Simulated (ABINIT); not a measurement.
# InRh (Pm-3m) in ABINIT: further runs

The runs below take InRh through equation of state, with LDA, PBEsol, r2SCAN, PBE.

Everything below comes from runs of ABINIT 10.8.3 (patched build). Logs are shortened: lines on timing, memory, paths and dates and some standing lists are left out, and cuts for length are marked. The log counts tension as positive stress, the text compression.

## 1. The crystal as given

The structure is cubic, space group Pm-3m (No. 221). The conventional cell has a = 3.196 Å, b = 3.196 Å, c = 3.196 Å, α = 90.00°, β = 90.00°, γ = 90.00°. Around In (site symmetry m-3m) lie 8 Rh at 2.77 Å. Rh (site symmetry m-3m) has 8 In at 2.77 Å as nearest neighbours.

## 2. Equation of state, LDA

Input file run.abi:

```
# Datasets: one volume each
ndtset 7
getwfk -1
scalecart1 3*0.9795861087
scalecart2 3*0.9864848297
scalecart3 3*0.9932883884
scalecart4 3*1.0000000000
scalecart5 3*1.0066227096
scalecart6 3*1.0131594038
scalecart7 3*1.0196128224

# Pseudopotentials
pp_dirpath "./"
pseudos "In.LDA_PW-JTH.xml, Rh.LDA_PW-JTH.xml"

# Structure
acell 3*1.0
rprim
     6.0395646943     0.0000000000     0.0000000000
     0.0000000000     6.0395646943     0.0000000000
     0.0000000000     0.0000000000     6.0395646943
ntypat 2
znucl 49 45
natom 2
typat 1 2
xred
     0.5000000000     0.5000000000     0.5000000000
     0.0000000000     0.0000000000     0.0000000000

# Plane-wave basis
ecut 22.0
pawecutdg 44.0

# k points
kptopt 1
ngkpt 8 8 8
nshiftk 1
shiftk 0.0 0.0 0.0

# Exchange and correlation
ixc 7

# Bands and occupations
nband 19
occopt 3
tsmear 0.05 eV

# SCF cycle
nstep 100
tolvrs 1.0e-9

# Output
iomode 3
prtwf 1
prtden 0
prteig 0
prtebands 0
enunit 2
```

Potentials or basis: JTH PAW LDA v2.0.

Started as:

```
$ abinit run.abi > log 2>&1
```

run.abo:

```text
.Version 10.8.3 of ABINIT
 DATASET    1 : space group Pm -3 m (#221); Bravais cP (primitive cubic)
================================================================================
 Values of the parameters that define the memory need for DATASET  1.
     intxc =       0    ionmov =       0      iscf =      17    lmnmax =      18
     lnmax =       6     mgfft =      27  mpssoang =       3    mqgrid =    3001
     natom =       2  nloc_mem =       2    nspden =       1   nspinor =       1
    nsppol =       1      nsym =      48    n1xccc =       1    ntypat =       2
    occopt =       3   xclevel =       1
       mpw =        1028          nfft =       19683          nkpt =          35
 PAW method is used; the additional fine FFT grid is defined by:
   mgfftf=        36    nfftf =     46656
================================================================================
================================================================================
[... 71 lines left out ...]
 DATASET    7 : space group Pm -3 m (#221); Bravais cP (primitive cubic)
================================================================================
 Values of the parameters that define the memory need for DATASET  7.
     intxc =       0    ionmov =       0      iscf =      17    lmnmax =      18
     lnmax =       6     mgfft =      30  mpssoang =       3    mqgrid =    3001
     natom =       2  nloc_mem =       2    nspden =       1   nspinor =       1
    nsppol =       1      nsym =      48    n1xccc =       1    ntypat =       2
    occopt =       3   xclevel =       1
       mpw =        1166          nfft =       27000          nkpt =          35
 PAW method is used; the additional fine FFT grid is defined by:
   mgfftf=        40    nfftf =     64000
================================================================================
================================================================================

--------------------------------------------------------------------------------
------------- Echo of variables that govern the present computation ------------
--------------------------------------------------------------------------------
 -outvars: echo values of preprocessed input variables --------
            acell      1.0000000000E+00  1.0000000000E+00  1.0000000000E+00 Bohr
              amu      1.14820000E+02  1.02905500E+02
             ecut      2.20000000E+01 Hartree
           enunit           2
           getwfk          -1
              ixc           7
           jdtset        1    2    3    4    5    6    7
         kptrlatt        8    0    0      0    8    0      0    0    8
          kptrlen1     4.73301894E+01
          kptrlen2     4.76635116E+01
          kptrlen3     4.79922359E+01
          kptrlen4     4.83165176E+01
          kptrlen5     4.86365038E+01
          kptrlen6     4.89523341E+01
          kptrlen7     4.92641408E+01
            natom           2
            nband          19
           ndtset           7
            ngfft1         27      27      27
            ngfft2         27      27      27
            ngfft3         27      27      27
            ngfft4         27      27      27
            ngfft5         27      27      27
            ngfft6         27      27      27
            ngfft7         30      30      30
          ngfftdg1         36      36      36
          ngfftdg2         36      36      36
          ngfftdg3         36      36      36
          ngfftdg4         40      40      40
          ngfftdg5         40      40      40
          ngfftdg6         40      40      40
          ngfftdg7         40      40      40
             nkpt          35
            nstep         100
             nsym          48
           ntypat           2
           occopt           3
        pawecutdg      4.40000000E+01 Hartree
           prtden           0
        prtebands           0
           prteig           0
            rprim1     5.9162736771E+00  0.0000000000E+00  0.0000000000E+00
                       0.0000000000E+00  5.9162736771E+00  0.0000000000E+00
                       0.0000000000E+00  0.0000000000E+00  5.9162736771E+00
            rprim2     5.9579389489E+00  0.0000000000E+00  0.0000000000E+00
                       0.0000000000E+00  5.9579389489E+00  0.0000000000E+00
                       0.0000000000E+00  0.0000000000E+00  5.9579389489E+00
            rprim3     5.9990294818E+00  0.0000000000E+00  0.0000000000E+00
                       0.0000000000E+00  5.9990294818E+00  0.0000000000E+00
                       0.0000000000E+00  0.0000000000E+00  5.9990294818E+00
            rprim4     6.0395646943E+00  0.0000000000E+00  0.0000000000E+00
                       0.0000000000E+00  6.0395646943E+00  0.0000000000E+00
                       0.0000000000E+00  0.0000000000E+00  6.0395646943E+00
            rprim5     6.0795629774E+00  0.0000000000E+00  0.0000000000E+00
                       0.0000000000E+00  6.0795629774E+00  0.0000000000E+00
                       0.0000000000E+00  0.0000000000E+00  6.0795629774E+00
            rprim6     6.1190417649E+00  0.0000000000E+00  0.0000000000E+00
                       0.0000000000E+00  6.1190417649E+00  0.0000000000E+00
                       0.0000000000E+00  0.0000000000E+00  6.1190417649E+00
            rprim7     6.1580176040E+00  0.0000000000E+00  0.0000000000E+00
                       0.0000000000E+00  6.1580176040E+00  0.0000000000E+00
                       0.0000000000E+00  0.0000000000E+00  6.1580176040E+00
          spgroup         221
           tolvrs      1.00000000E-09
           tsmear      1.83746611E-03 Hartree
            typat      1  2
           useylm           1
           xangst1     1.5653786006E+00  1.5653786006E+00  1.5653786006E+00
                       0.0000000000E+00  0.0000000000E+00  0.0000000000E+00
           xangst2     1.5764027568E+00  1.5764027568E+00  1.5764027568E+00
                       0.0000000000E+00  0.0000000000E+00  0.0000000000E+00
           xangst3     1.5872748436E+00  1.5872748436E+00  1.5872748436E+00
                       0.0000000000E+00  0.0000000000E+00  0.0000000000E+00
           xangst4     1.5979999989E+00  1.5979999989E+00  1.5979999989E+00
                       0.0000000000E+00  0.0000000000E+00  0.0000000000E+00
           xangst5     1.6085830888E+00  1.6085830888E+00  1.6085830888E+00
                       0.0000000000E+00  0.0000000000E+00  0.0000000000E+00
           xangst6     1.6190287262E+00  1.6190287262E+00  1.6190287262E+00
                       0.0000000000E+00  0.0000000000E+00  0.0000000000E+00
           xangst7     1.6293412891E+00  1.6293412891E+00  1.6293412891E+00
                       0.0000000000E+00  0.0000000000E+00  0.0000000000E+00
            xcart1     2.9581368386E+00  2.9581368386E+00  2.9581368386E+00
                       0.0000000000E+00  0.0000000000E+00  0.0000000000E+00
            xcart2     2.9789694745E+00  2.9789694745E+00  2.9789694745E+00
                       0.0000000000E+00  0.0000000000E+00  0.0000000000E+00
            xcart3     2.9995147409E+00  2.9995147409E+00  2.9995147409E+00
                       0.0000000000E+00  0.0000000000E+00  0.0000000000E+00
            xcart4     3.0197823472E+00  3.0197823472E+00  3.0197823472E+00
                       0.0000000000E+00  0.0000000000E+00  0.0000000000E+00
            xcart5     3.0397814887E+00  3.0397814887E+00  3.0397814887E+00
                       0.0000000000E+00  0.0000000000E+00  0.0000000000E+00
            xcart6     3.0595208824E+00  3.0595208824E+00  3.0595208824E+00
                       0.0000000000E+00  0.0000000000E+00  0.0000000000E+00
            xcart7     3.0790088020E+00  3.0790088020E+00  3.0790088020E+00
                       0.0000000000E+00  0.0000000000E+00  0.0000000000E+00
             xred      5.0000000000E-01  5.0000000000E-01  5.0000000000E-01
                       0.0000000000E+00  0.0000000000E+00  0.0000000000E+00
            znucl       49.00000   45.00000

================================================================================

 chkinp: Checking input parameters for consistency, jdtset=   1.

 chkinp: Checking input parameters for consistency, jdtset=   2.

 chkinp: Checking input parameters for consistency, jdtset=   3.

 chkinp: Checking input parameters for consistency, jdtset=   4.
[... 31 lines left out ...]
 getcut: wavevector=  0.0000  0.0000  0.0000  ngfft=  27  27  27
         ecut(hartree)=     22.000   => boxcut(ratio)=   2.08137

 Fine grid specifications (used for densities):

 getcut: wavevector=  0.0000  0.0000  0.0000  ngfft=  36  36  36
         ecut(hartree)=     44.000   => boxcut(ratio)=   2.03781

--- Pseudopotential description ------------------------------------------------
- pspini: atom type   1  psp file is ./In.LDA_PW-JTH.xml
 Pseudopotential format is: paw10
 basis_size (lnmax)=  6 (lmn_size= 18), orbitals=   0   0   1   1   2   2
 Spheres core radius: rc_sph= 2.50644782
 Shapefunction is BESSEL type: shapef(r,l)=aa(1,l)*jl(q(1,l)*r)+aa(2,l)*jl(q(2,l)*r)
 Radius for shape functions =  1.40569481
 Compensation charge density is not taken into account in XC energy/potential

- pspini: atom type   2  psp file is ./Rh.LDA_PW-JTH.xml
 Pseudopotential format is: paw10
 basis_size (lnmax)=  6 (lmn_size= 18), orbitals=   0   0   1   1   2   2
 Spheres core radius: rc_sph= 2.21251062
 Shapefunction is SIN type: shapef(r)=[sin(pi*r/rshp)/(pi*r/rshp)]**2
 Radius for shape functions =  2.00372819
 Compensation charge density is not taken into account in XC energy/potential

   1.39107464E+03                                ecore*ucvol(ha*bohr**3)
--------------------------------------------------------------------------------

================================================================================

--- !BeginCycle
iteration_state: {dtset: 1, }
solver: {iscf: 17, nstep: 100, nline: 4, wfoptalg: 10, }
tolerances: {tolvrs: 1.00E-09, }
...

     iter   Etot(hartree)      deltaE(h)  residm     nres2
 ETOT  1  -167.70722458438    -1.677E+02 2.883E+01 6.155E+00
 ETOT  2  -169.89321451518    -2.186E+00 1.193E-01 4.078E+00
 ETOT  3  -169.88162468234     1.159E-02 6.226E-02 1.650E-01
 ETOT  4  -169.88198964740    -3.650E-04 3.144E-02 5.139E-02
 ETOT  5  -169.88203371454    -4.407E-05 5.054E-03 4.275E-03
 ETOT  6  -169.88202530262     8.412E-06 4.318E-03 5.384E-04
 ETOT  7  -169.88202531656    -1.393E-08 3.209E-03 1.475E-05
 ETOT  8  -169.88202528892     2.764E-08 2.459E-03 4.564E-07
 ETOT  9  -169.88202528815     7.715E-10 1.759E-03 2.641E-08
 ETOT 10  -169.88202528820    -5.173E-11 1.777E-03 1.094E-09
 ETOT 11  -169.88202528820    -1.336E-12 1.068E-03 2.868E-10
[... 1321 lines left out ...]
 Cartesian components of stress tensor (hartree/bohr^3)
  sigma(1 1)=  4.71913631E-04  sigma(3 2)=  0.00000000E+00
  sigma(2 2)=  4.71913631E-04  sigma(3 1)=  0.00000000E+00
  sigma(3 3)=  4.71913631E-04  sigma(2 1)=  0.00000000E+00

-Cartesian components of stress tensor (GPa)         [Pressure= -1.3884E+01 GPa]
- sigma(1 1)=  1.38841784E+01  sigma(3 2)=  0.00000000E+00
- sigma(2 2)=  1.38841784E+01  sigma(3 1)=  0.00000000E+00
- sigma(3 3)=  1.38841784E+01  sigma(2 1)=  0.00000000E+00

== END DATASET(S) ==============================================================
================================================================================

 -outvars: echo values of variables after computation  --------
            acell      1.0000000000E+00  1.0000000000E+00  1.0000000000E+00 Bohr
           etotal1    -1.6988202529E+02
           etotal2    -1.6988255099E+02
           etotal3    -1.6988246521E+02
           etotal4    -1.6988187591E+02
           etotal5    -1.6988078020E+02
           etotal6    -1.6987926006E+02
           etotal7    -1.6987736651E+02
            fcart1    -0.0000000000E+00 -0.0000000000E+00 -0.0000000000E+00
                      -0.0000000000E+00 -0.0000000000E+00 -0.0000000000E+00
            fcart2    -0.0000000000E+00 -0.0000000000E+00 -0.0000000000E+00
                      -0.0000000000E+00 -0.0000000000E+00 -0.0000000000E+00
            fcart3    -0.0000000000E+00 -0.0000000000E+00 -0.0000000000E+00
                      -0.0000000000E+00 -0.0000000000E+00 -0.0000000000E+00
            fcart4    -0.0000000000E+00 -0.0000000000E+00 -0.0000000000E+00
                      -0.0000000000E+00 -0.0000000000E+00 -0.0000000000E+00
            fcart5    -0.0000000000E+00 -0.0000000000E+00 -0.0000000000E+00
                      -0.0000000000E+00 -0.0000000000E+00 -0.0000000000E+00
            fcart6    -0.0000000000E+00 -0.0000000000E+00 -0.0000000000E+00
                      -0.0000000000E+00 -0.0000000000E+00 -0.0000000000E+00
            fcart7    -0.0000000000E+00 -0.0000000000E+00 -0.0000000000E+00
                      -0.0000000000E+00 -0.0000000000E+00 -0.0000000000E+00
            rprim1     5.9162736771E+00  0.0000000000E+00  0.0000000000E+00
[... 30 lines left out ...]
           strten6     3.9327359977E-04  3.9327359977E-04  3.9327359977E-04
                       0.0000000000E+00  0.0000000000E+00  0.0000000000E+00
           strten7     4.7191363106E-04  4.7191363106E-04  4.7191363106E-04
                       0.0000000000E+00  0.0000000000E+00  0.0000000000E+00
           xangst1     1.5653786006E+00  1.5653786006E+00  1.5653786006E+00
                       0.0000000000E+00  0.0000000000E+00  0.0000000000E+00
           xangst2     1.5764027568E+00  1.5764027568E+00  1.5764027568E+00
                       0.0000000000E+00  0.0000000000E+00  0.0000000000E+00
           xangst3     1.5872748436E+00  1.5872748436E+00  1.5872748436E+00
                       0.0000000000E+00  0.0000000000E+00  0.0000000000E+00
           xangst4     1.5979999989E+00  1.5979999989E+00  1.5979999989E+00
                       0.0000000000E+00  0.0000000000E+00  0.0000000000E+00
           xangst5     1.6085830888E+00  1.6085830888E+00  1.6085830888E+00
                       0.0000000000E+00  0.0000000000E+00  0.0000000000E+00
           xangst6     1.6190287262E+00  1.6190287262E+00  1.6190287262E+00
                       0.0000000000E+00  0.0000000000E+00  0.0000000000E+00
           xangst7     1.6293412891E+00  1.6293412891E+00  1.6293412891E+00
                       0.0000000000E+00  0.0000000000E+00  0.0000000000E+00
             xred      5.0000000000E-01  5.0000000000E-01  5.0000000000E-01
                       0.0000000000E+00  0.0000000000E+00  0.0000000000E+00
 Calculation completed.
```

It took 2 min on 1 thread of Arm Neoverse V2, shared host; peak memory 0.13 GiB.

What came out:

```
Equilibrium volume                      : 15.79 Å³/atom
Bulk modulus                            : 185 GPa
Pressure derivative of the bulk modulus : 4.3
```

Energy against volume, from the lowest point:
```tsv
volume (Å³/atom)	energy (meV/atom)
15.343	7.15
15.670	0.00
15.996	1.17
16.323	9.18
16.649	24.09
16.976	44.78
17.302	70.54
```

Caveat: pressures at fixed basis lie under the slope of the energies. LDA usually gives volumes a few per cent too small.

## 3. Equation of state, PBEsol

Edit run.abi of step 2 so:

```diff
@@ -13,3 +13,3 @@
 pp_dirpath "./"
-pseudos "In.LDA_PW-JTH.xml, Rh.LDA_PW-JTH.xml"
+pseudos "In.GGA_PBE-JTH.xml, Rh.GGA_PBE-JTH.xml"
 
@@ -32,2 +32,3 @@
 pawecutdg 44.0
+pawxcdev 0
 
@@ -40,3 +41,3 @@
 # Exchange and correlation
-ixc 7
+ixc -116133
```

Potentials or basis: JTH PAW PBE v2.0.

Started as:

```
$ abinit run.abi > log 2>&1
```

It took 2.7 min on 1 thread of Arm Neoverse V2, shared host; peak memory 0.15 GiB.

Results (log left out):

| Property | Result |
| --- | --- |
| Equilibrium volume | 16.23 Å³/atom |
| Bulk modulus | 174 GPa |
| Pressure derivative of the bulk modulus | 4.3 (rough: it moves with the points fitted) |

Energy against volume, from the lowest point:
```
volume (Å³/atom)  energy (meV/atom)
          15.343              28.97
          15.670              11.05
          15.996               1.88
          16.323               0.00
          16.649               5.42
          16.976              17.03
          17.302              34.02
```

Caveat: pressures at fixed basis lie under the slope of the energies; the PAW data sets were made with another functional, which shifts forces and pressure a little.

[end of part 1 of 2]
